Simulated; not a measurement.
NaCuSe, a database entry at a rescaled volume

```
Se Na Cu
1.0
     4.13964    0.00000    0.00000
     0.00000    4.13964    0.00000
     0.00000    0.00000    6.88593
Se Na Cu
2 2 2
Direct
  0.25000 0.25000 0.72300
  0.75000 0.75000 0.27700
  0.25000 0.25000 0.15100
  0.75000 0.75000 0.84900
  0.75000 0.25000 0.50000
  0.25000 0.75000 0.50000
```

The numbers come from plane-wave PAW DFT: PBE, with U_eff = 3.21 eV on Cu d, V = 0.53 eV between Cu d and Se p within 3.093 Å (all-electron-ortho-atomic projectors), no spin polarisation, 420 eV, 6×6×4 Γ-centred k points, fermi-dirac occupations (width 0.0563 eV). Nothing was relaxed.

(1) What is the band gap?

(2) How is the charge shared?

(3) Describe some of the short contacts.

(4) Which orbitals make up the band edges?

(5) What does the stress say?

(6) Where is the largest force?

Origin: a database entry at a rescaled volume.

Answers

(1) The gap is 0.34 eV, direct at the points sampled.

(2) Bader charges in e: Na +0.82, Cu +0.24, Se -1.07. In the mean Na gives up most and Se takes most.

(3) Se–Cu at 2.58 Å: least valence density 0.32 e/Å³ and ELF 0.21 there. Cu–Cu at 2.93 Å: least valence density 0.15 e/Å³ and ELF 0.16 there. Se–Na at 2.95 Å: least valence density 0.09 e/Å³ and ELF 0.05 there, a closed-shell (ionic or weak) contact. Both are smooth PAW fields, read partly inside the augmentation spheres.

(4) Within 0.7 eV of the edges, the states project mainly on Se p (69 %) and Cu d (29 %) below the gap and on Na s (36 %), Se s (23 %) and Se p (21 %) above it.

(5) The pressure is -0.7 GPa (compression positive), so with the atoms held at these fractions the cell would first shrink.

(6) The largest is on Na3 (and as large on other atoms): 0.23 eV/Å, components (0.00, 0.00, 0.23). It makes 180° with the line to a nearest neighbour, Se1 at 2.95 Å, pointing away from it.

Run time: the run behind this (6 atoms in its input) took 77 s of wall time on one thread (processor not recorded). The program was a development build.
